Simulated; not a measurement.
**Relaxation of TiGe₂**

Theory: DFT PBEsol, scalar-relativistic, plane waves, PAW. Settings: 420 eV cutoff, 10×10×10 k-mesh, Gaussian smearing of 0.10 eV, no spin polarisation.

What was changed: relaxed at -2 GPa.

Command:

```bash
dft run input.yaml --threads 1 --pin off --max-ram 2560MiB --backend cpu --events-out ev --progress --plain --runs-dir out
```

Input:

```yaml
crystal:
  lattice:
    - [0.0, 4.3943793292, 4.2904125596]
    - [2.5122706122, 0.0, 4.2904125596]
    - [2.5122706122, 4.3943793292, 0.0]
  atoms:
    - { symbol: Ti, position: [0.0, 0.0, 0.0] }
    - { symbol: Ti, position: [0.25, 0.25, 0.25] }
    - { symbol: Ge, position: [0.6683267701, 0.6683267701, 0.3316732299] }
    - { symbol: Ge, position: [0.3316732299, 0.3316732299, 0.6683267701] }
    - { symbol: Ge, position: [0.5816732299, 0.5816732299, 0.9183267701] }
    - { symbol: Ge, position: [0.9183267701, 0.9183267701, 0.5816732299] }
basis:
  ecutwfc: 420
kpoints:
  mp_grid: { grid: [10, 10, 10] }
hamiltonian:
  xc: pbesol
scf:
  occupations: { method: gaussian, width: 0.1 }
output:
  forces: true
  stress: true
  eigenvalues: true
  write_density: true
  write_potential: true
  elf: true
  volumetric_format: npy
relax:
  adjacent_minimum: "off"
  f_tol: 0.008
  max_steps: 50
  cell: { stress_tol: 0.08, p_target: -2.0 }
```

F is the free energy. Steps run on the plane waves of an earlier cell, but the last one, and at times one on the way, on a freshly chosen basis, so a repeated geometry can differ a little in energy. The relaxation lowers the enthalpy F + PV at the target pressure, so F itself can rise.

Steps:

```json
{"step": "1", "F − F(1) (eV)": "0.0000", "largest force component (eV/Å)": "0.007", "V (Å³/atom)": "15.789", "P (GPa)": "-2.36"}
{"step": "2", "F − F(1) (eV)": "-0.0042", "largest force component (eV/Å)": "0.006", "V (Å³/atom)": "15.742", "P (GPa)": "-1.92"}
{"step": "3", "F − F(1) (eV)": "-0.0037", "largest force component (eV/Å)": "0.003", "V (Å³/atom)": "15.748", "P (GPa)": "-1.99"}
{"step": "4", "F − F(1) (eV)": "-0.0037", "largest force component (eV/Å)": "0.003", "V (Å³/atom)": "15.748", "P (GPa)": "-1.99"}
```

Relaxed structure:

```xyz
6
Lattice="0.0000 4.3831 4.2910 2.5119 0.0000 4.2910 2.5119 4.3831 0.0000" Properties=species:S:1:pos:R:3 pbc="T T T"
Ti    0.0000    0.0000    0.0000
Ti    1.2560    2.1915    2.1455
Ge    2.5119    4.3831    5.7370
Ge    2.5119    4.3831    2.8449
Ge    3.7679    6.5746    4.9904
Ge    3.7679    6.5746    7.8825
```

Symmetry: Fddd, No. 70, orthorhombic system. Conventional cell: a = 5.024 Å, b = 8.582 Å, c = 8.766 Å, α = 90.00°, β = 90.00°, γ = 90.00°. Around Ti (site symmetry 222) lie 10 Ge at 2.62 to 2.90 Å. Ge (site symmetry 2) is surrounded by 5 Ti at 2.62 to 2.90 Å and 5 Ge at 2.63 to 2.89 Å.

The run converged. It took 4 min on 1 thread of Intel(R) Xeon(R) Platinum 8259CL CPU @ 2.50GHz (Skylake/Cascade Lake), with other jobs on the host, peak memory 0.87 GiB.